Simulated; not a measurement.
TePt:

```xyz
4
Lattice="1.9816 1.1441 6.6610 -1.9816 1.1441 6.6610 0.0000 -2.2881 6.6610" Properties=species:S:1:pos:R:3 pbc="T T T"
Pt    0.0000    0.0000    2.5911
Pt    0.0000    0.0000   17.3920
Te    0.0000    0.0000    8.0332
Te    0.0000    0.0000   11.9499
```

* Program: an electronic-structure code
* Task: relaxation of cell and atoms
* Functional: RPBE
* Potentials or basis: built-in PAW
* Cutoff: 420 eV (not typed: the program's choice for these potentials)
* k mesh: 8 × 8 × 8
* Occupations: fermi-dirac, width 0.05 eV
* Spin: no spin polarisation

At the start: volume 22.65 Å³/atom.

**Question.** How do energy, volume and symmetry change on relaxing?

**Answer.** It ends after 9 steps and the volume is 25.19 Å³/atom (+11.2 %); space group R-3m (No. 166, to 0.05 Å).

Step by step:
| step | energy change (eV) | largest force (eV/Å) | volume (Å³) |
| --- | --- | --- | --- |
| 1 | 0.0000 | 0.4665 | 90.60 |
| 2 | -0.0262 | 0.6119 | 103.41 |
| 3 | -0.0840 | 0.4560 | 103.84 |
| 4 | -0.1406 | 0.0373 | 101.47 |
| 5 | -0.1429 | 0.0326 | 101.24 |
| 6 | -0.1434 | 0.0090 | 100.71 |
| 7 | -0.1462 | 0.0084 | 100.71 |
| 8 | -0.1462 | 0.0002 | 100.76 |
| 9 | -0.1462 | 0.0003 | 100.76 |

Final structure:
```
CELL_PARAMETERS angstrom
2.02038 1.16647 7.12557
-2.02038 1.16647 7.12557
0.00000 -2.33293 7.12557
ATOMIC_POSITIONS crystal
Pt 0.13159 0.13159 0.13159
Pt 0.86841 0.86841 0.86841
Te 0.40709 0.40709 0.40709
Te 0.59291 0.59291 0.59291
```

Caveat: the plane-wave basis is chosen anew once the cell has moved, so the energies of steps on either side of that aren't comparable; the volume moved by +11 % from the deposited cell, more than functionals usually miss; the PAW data sets come from PBE, with cores solved anew for the run's functional, which leaves a small shift of forces and pressure.

The RPBE cell relaxation behind this (4 atoms in its input) took 48 s of wall time on 2 threads of Intel Xeon Platinum 8259CL (Skylake/Cascade Lake), with a peak memory of 0.57 GiB. Launch command: `dft run input.yaml --threads 2 --pin off --max-ram 5632MiB --backend cpu --events-out ev --progress --plain --runs-dir out`. The host was shared, so the time is rough. The program was a development build.
